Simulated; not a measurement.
Write a Python script for the Python package of the program (0.2.0) that makes a single point from an input typed as a dict of Li3ClO, space group Pm-3m. Use: PBE, PAW, cutoff 470 eV, 5×5×5 k-points, fixed occupations.

```
Li Cl O
1.0
     3.90834    0.00000    0.00000
     0.00000    3.90834    0.00000
     0.00000    0.00000    3.90834
Li Cl O
3 1 1
Direct
  0.00000 0.50000 0.50000
  0.50000 0.00000 0.50000
  0.50000 0.50000 0.00000
  0.00000 0.00000 0.00000
  0.50000 0.50000 0.50000
```

Script `deck.py`:
```python
'''Li3ClO from an input typed as a mapping.'''

import dft as az
import numpy as np

settings = {
    'crystal': {
        'lattice': [[3.908337, 0.0, 0.0], [0.0, 3.908337, 0.0], [0.0, 0.0, 3.908337]],
        'atoms': [
            {'symbol': 'Li', 'position': [0.0, 0.5, 0.5]},
            {'symbol': 'Li', 'position': [0.5, 0.0, 0.5]},
            {'symbol': 'Li', 'position': [0.5, 0.5, 0.0]},
            {'symbol': 'Cl', 'position': [0.0, 0.0, 0.0]},
            {'symbol': 'O', 'position': [0.5, 0.5, 0.5]},
        ],
    },
    'kpoints': {'mp_grid': {'grid': [5, 5, 5]}},
    'hamiltonian': {'xc': 'pbe'},
    'scf': {'occupations': {'method': 'fixed'}},
    'basis': {'ecutwfc': 470},
    'output': {'forces': True, 'stress': True, 'eigenvalues': True},
}

result = az.Session.from_dict(settings).plan(threads=1).execute()
rep = result.report

print(f'free energy      {rep["free_energy_ev"]:.5f} eV')
print(f'per atom         {rep["free_energy_ev"] / len(result.lattice.sites):.5f} eV')
print(f'SCF iterations   {rep["n_iterations"]}  (converged: {rep["converged"]})')

# the stress is positive in compression
sigma = rep['stress_gpa']
voigt = [sigma[0][0], sigma[1][1], sigma[2][2], sigma[1][2], sigma[0][2], sigma[0][1]]
print('stress xx yy zz yz xz xy (GPa, compression positive):', ' '.join(f'{s:.3f}' for s in voigt))
print('P =', round(10 * float(np.mean(voigt[:3])), 2), 'kbar')

# forces, one row an atom
print('forces (eV/A)')
for site, force in zip(result.lattice.sites, rep['forces_ev_ang']):
    print(f'  {site.symbol:2s} {force[0]:9.4f} {force[1]:9.4f} {force[2]:9.4f}')

print('energy terms (eV)')
for term, value in rep['components'].items():
    if abs(value) > 1e-9:
        print(f'  {term:26s} {value:16.5f}')

print('doubts on the final state:', rep['published_state_doubts'] or 'none')
print('warnings:', sorted({n['data']['kind'] for n in result.notices if n['data'].get('severity') in ('warning', 'doubt')}) or 'none')
```

Running `python deck.py` prints:
```text
free energy      -2267.62779 eV
per atom         -453.52556 eV
SCF iterations   6  (converged: True)
stress xx yy zz yz xz xy (GPa, compression positive): -0.871 -0.871 -0.871 0.000 0.000 -0.000
P = -8.71 kbar
forces (eV/A)
  Li    0.0000   -0.0000   -0.0000
  Li    0.0000   -0.0000   -0.0000
  Li    0.0000   -0.0000    0.0000
  Cl   -0.0000    0.0000   -0.0000
  O     0.0000   -0.0000    0.0000
energy terms (eV)
  e_band                           -276.00228
  e_kinetic                         404.97160
  e_local                          -937.17953
  e_nonlocal                        -22.80282
  e_hartree                         305.48413
  e_xc                             -215.84390
  e_vxc                            -261.25446
  e_paw                            -880.52054
  e_vpaw                            -70.70548
  e_augmentation_tail                 0.00153
  e_ewald                          -921.73826
doubts on the final state: none
warnings: none
```

Absolute energies stand on the zero of these potentials, so only differences at equal settings mean something. The energy terms are those on the plane-wave grid, with the one-centre PAW part apart; e_band, e_vxc and e_vpaw aren't summands of the total. The structure comes from a database of computed cells and needn't be a stable or known phase. Gaps and levels are Kohn-Sham values on a finite set of k-points. Run time: 1.8 s on 1 thread of AMD EPYC 7R43 64-Core Processor (Zen 3), with other jobs on the host, peak memory 0.37 GiB.

(Lines on the test bed's own set-up are left out of the output.)
